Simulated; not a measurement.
**TePb: competing structures**

These are results of DFT PBE, scalar-relativistic, plane waves, PAW, not measurements. Settings: cutoff 420 eV, Γ-centred meshes no coarser than 0.19 Å⁻¹ for metals and 0.3 Å⁻¹ for insulators (2π included), Gaussian smearing.

All energies are static (0 K, no zero-point motion). The comparison covers the computed candidates alone. The k mesh leaves about 4 meV/atom of noise in metals. No dispersion correction is applied, so the spacing between layers, chains or molecules is poorly fixed, and with it the volume and density (TePb Cmcm). Spin–orbit coupling is left out. No run is spin-polarised.

| # | started from | space group | atoms | V (Å³/atom) | ΔE (meV/atom) | gap on mesh (eV) |
| --- | --- | --- | --- | --- | --- | --- |
| 1 | database cell | Fm-3m (No. 225) | 2 | 35.4 | 0 | 0.83 |
| 2 | database cell | P6_3/mmc (No. 194) | 4 | 36.0 | 34 | 0.12 |
| 3 | CrB type, changed | Cmcm (No. 63) | 4 | 35.9 | 53 | 0.90 |
| 4 | tungsten carbide type | P-6m2 (No. 187) | 2 | 36.0 | 118 | 0.00 |
| 5 | database cell | Pm-3m (No. 221) | 2 | 32.0 | 228 | 0.00 |

The lowest structure: Space group Fm-3m (No. 225), cubic, a = 6.570 Å. Around Te lie 6 Pb at 3.28 Å; Pb has 6 Te at 3.28 Å. Its energy against the elements is -0.404 eV/atom. The zero of energy is the lowest elemental structures computed at the same level; no fitted shifts are applied.

```cif
data_structure
_symmetry_space_group_name_H-M 'Fm-3m'
_symmetry_Int_Tables_number 225
_cell_length_a 6.5695
_cell_length_b 6.5695
_cell_length_c 6.5695
_cell_angle_alpha 90.000
_cell_angle_beta 90.000
_cell_angle_gamma 90.000
_cell_volume 283.53
loop_
_atom_site_label
_atom_site_type_symbol
_atom_site_symmetry_multiplicity
_atom_site_Wyckoff_symbol
_atom_site_fract_x
_atom_site_fract_y
_atom_site_fract_z
_atom_site_occupancy
Te1 Te 4 b 0.50000 0.00000 0.00000 1
Pb1 Pb 4 a 0.00000 0.00000 0.00000 1
```

The second: Space group P6_3/mmc (No. 194), hexagonal, a = 4.570 Å, c = 7.965 Å. Te is coordinated by 6 Pb at 3.31 Å; Pb is coordinated by 6 Te at 3.31 Å.

Q: At what pressure would number 5, the only denser structure, take over if both were incompressible?

A: ΔE/ΔV is 228 meV/atom over 35.44 − 31.98 Å³/atom, about 11 GPa. This crude estimate ignores compression.

Timing: 14 of the runs behind this took 3.5 s to 4.6 min of wall time each (median 35 s), on 1 to 4 threads of various AMD EPYC, Arm Neoverse and Intel Xeon processors (where recorded). Launch command of the longest: `dft run input.yaml --threads 1 --pin off --max-ram 2560MiB --backend cpu --events-out ev --progress --plain --runs-dir out`. Some hosts were shared, and the program was a development build.
